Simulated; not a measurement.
Nd2O3, 5 atoms in the cell. It takes space group P-3m1 (No. 164, trigonal). Conventional cell: a = 3.847 Å, b = 3.847 Å, c = 6.020 Å, α = 90.00°, β = 90.00°, γ = 120.00°. Around Nd (site symmetry 3m) lie 4 O at 2.31 to 2.39 Å. O (site symmetry -3m) is surrounded by 6 Nd at 2.68 Å. Around O (site symmetry 3m) lie 4 Nd at 2.31 to 2.39 Å. The cell is a database's computed one.

| Quantity | Value |
| --- | --- |
| Program | unnamed code |
| Task | band structure |
| Functional | LDA |
| Potentials or basis | built-in PAW |
| Cutoff | 420 eV (not typed: the program's choice for these potentials) |
| k mesh | 6 × 6 × 4 |
| Occupations | fermi-dirac, width 0.05 eV |
| Spin | non-collinear spin, ferromagnetic start, spin-orbit coupling |
| Starting moments | [[0.0, 0.0, 3.0], [0.0, 0.0, 3.0], [0.0, 0.0, 0.0], [0.0, 0.0, 0.0], [0.0, 0.0, 0.0]] μB |
| Path | [["G", "M", "K", "G", "A", "L", "H", "A"], ["L", "M"], ["K", "H"]] |
| Points for each segment of the path | 14 |

Potentials or basis: built-in PAW.

Command:

```console
$ dft run input.yaml --threads 2 --pin off --max-ram 5632MiB --backend cpu --events-out ev --progress --plain --runs-dir out
```

Hardware: 2 threads of Intel(R) Xeon(R) Processor @ 2.50GHz (Skylake/Cascade Lake), with other jobs on the host.

How long does it take, and how much memory?

Run time: 4.1 min on 2 threads of Intel(R) Xeon(R) Processor @ 2.50GHz (Skylake/Cascade Lake) (shared host), peak memory 0.86 GiB. Counts: scf iterations 22, plane waves 1485, k points 24, bands 58.
